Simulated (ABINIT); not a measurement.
A run of ABINIT 10.8.3 (patched build):

Contents of run.abi:

```
# Datasets
ndtset 2

# Pseudopotentials
pp_dirpath "./"
pseudos "Os.upf, Ti.upf"

# Structure
acell 3.08 3.08 3.08 Angstrom
rprim
     1.0000000000     0.0000000000     0.0000000000
     0.0000000000     1.0000000000     0.0000000000
     0.0000000000     0.0000000000     1.0000000000
ntypat 2
znucl 76 22
natom 2
typat 1 2
xred
            0.0            0.0            0.0
            1/2            1/2            1/2

# Plane-wave basis
ecut 35.0

# k points
ngkpt 12 12 12
nshiftk 1
shiftk 0.0 0.0 0.0

# Exchange and correlation
ixc 7

# Bands and occupations
nband 22
occopt 3
tsmear 0.2 eV

# SCF cycle
nstep 80

# Output
prteig 0
prtebands 0
prtwf 0
prtden 0
prtpot 0

# Dataset 1: ground state
kptopt1 1
tolvrs1 1.0e-15
prtwf1 1
tolwfr1 1.0e-14
nbdbuf1 4
nline1 6

# Dataset 2: response at q = 0 to atomic displacements
rfphon2 1
rfatpol2 1 2
rfdir2 1 1 1
getwfk2 1
kptopt2 2
nqpt2 1
qpt2 0.0 0.0 0.0
tolvrs2 1.0e-8
```

The input mrgddb.in:

```
merged_DDB
TiOs
2
runo_DS1_DDB
runo_DS2_DDB
```

Contents of anaddb.abi:

```
ddb_filepath "merged_DDB"
output_file "anaddb.abo"
outdata_prefix "ana"
asr 1
chneut 0
dipdip 0
dieflag 0
enunit 0
eivec 1
nph1l 1
qph1l 0.0 0.0 0.0 1.0
```

Potentials or basis: PseudoDojo NC SR LDA v0.4.1 standard.

Run with:

```sh
$ abinit run.abi > log 2>&1
$ mrgddb < mrgddb.in > mrgddb.log 2>&1
$ anaddb anaddb.abi > anaddb.log 2>&1
```

Hardware: 1 thread of Arm Neoverse V2, with other jobs on the host.

Task: Estimate the wall time of this run.

Result: Run time: 9.7 min on 1 thread of Arm Neoverse V2 (shared host), peak memory 0.64 GiB. Counts: scf iterations 31, mpi ranks 1, k points 84, bands 22, plane waves 1980.
